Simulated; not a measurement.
## Charge transition levels of the H interstitial in AlAs, term by term

The calculation used DFT PBE, scalar-relativistic, plane waves, PAW. Run with 420 eV cutoff, 2×2×2 k-mesh, shifted by half a step, Gaussian smearing of 0.01 eV, collinear spin in charge 0 alone.

Host crystal, relaxed:

```
Al As
1.0
     4.04165    0.00000    0.00000
    -2.02083    3.50017    0.00000
     0.00000    0.00000    6.64117
Al As
2 2
Cartesian
  0.0000 2.3334 0.0046
  2.0208 1.1667 3.3252
  0.0000 2.3334 2.4925
  2.0208 1.1667 5.8130
```

The H interstitial was set at (0.000, 0.000, 0.179) of the host cell, in a supercell of 48 sites (1127 Å³), relaxed at fixed cell in each charge q. In charges +1, 0, -1 some atom moved by up to 1.8 Å, so the relaxed defect can differ in kind from the start: near the site, 3 Al at 2.62 Å, 3 As at 2.67 Å, 3 As at 3.08 Å became 3 As at 2.28 Å, 3 Al at 2.48 Å (charge +1); 3 Al at 2.26 Å, 3 As at 2.67 Å (charge 0); 3 Al at 2.06 Å (charge -1). The host's Kohn–Sham gap is 1.70 eV and its static dielectric constant 11.5 (mean). For each charge: the supercell's free energy over the neutral one with q electrons exchanged at the valence band top, F(q) − F(0) + qE_v; the image-charge term; and the term that aligns the potential far from the defect with the host's.

```tsv
q	F(q) − F(0) + qE_v (eV)	image charge (eV)	alignment (eV)
+1	-0.278	0.171	-0.010
0	0.000	0.000	0.000
-1	-0.091	0.171	-0.043
```

Question: Add the terms and find the levels between neighbouring charges, ε(q/q′) = [A(q′) − A(q)]/(q − q′), with and without the two corrections.

Answer: A(q): -0.117 eV for +1, 0.000 eV for 0, 0.038 eV for -1.
```tsv
level	corrected (eV over E_v)	uncorrected (eV)
(+1/0)	0.12	0.28
(0/-1)	0.04	-0.09
```

As a check, a point charge in a simple cubic cell of this volume has q²αe²/(2εL) = 0.171 q² eV (e² = 14.40 eV Å, α = 2.837, L = 10.41 Å); the shape of the real cell and the anisotropy of ε can change it somewhat. The term grows as q², so it pushes donor levels down and acceptor levels up.

Question: Which of these charges is lowest with the Fermi level at the valence band top, at mid-gap and at the conduction band bottom?

Answer: The line A(q) + qE_F that lies lowest gives the charge: +1 at E_F = 0.00 eV, -1 at E_F = 0.85 eV, -1 at E_F = 1.70 eV. The level (+1/0) lies above (0/-1), so charge 0 is never the lowest: a negative-U pattern, with a direct (+1/-1) level at 0.08 eV. Charges beyond those computed could lie lower near the band edges.

Question: The neutral defect forms at 1.89 eV with atoms taken from and returned to the elements. What are the formation energies at those three Fermi levels, and what share of sites would hold the defect at 1200 K with E_F at mid-gap, if the host still stood at that temperature?

Answer: E_f = E_f(0) + A(q) + qE_F = 1.77, 1.08, 0.23 eV. In the dilute limit the share is exp(−E_f/k_BT) = exp(−1.079/0.1034) = 2.9×10⁻⁵, leaving out degeneracy and vibrational entropy. This is the H-rich limit; a poorer supply of H, or a competing compound of it, raises E_f. The small cell and the narrow Kohn–Sham gap leave errors of tenths of an eV or more, which change the share by orders of magnitude.

Cost: 7 of the runs behind this took 1.9 s to 16 min of wall time each (median 35 s), on 1 to 4 threads of AMD EPYC 7R43 (Zen 3) or Arm Neoverse V1 (where recorded). Of these: PBE single point (48 atoms), 35 s on 4 threads; PBE relaxation (3 runs, 49 atoms), 3.5 to 16 min each on 4 threads. Launch command of the longest: `dft run input.yaml --threads 4 --pin off --max-ram 10240MiB --backend cpu --events-out ev --progress --plain --runs-dir out`. This isn't a like-for-like benchmark. Some machines were shared, so the times are rough. The program was a development build.
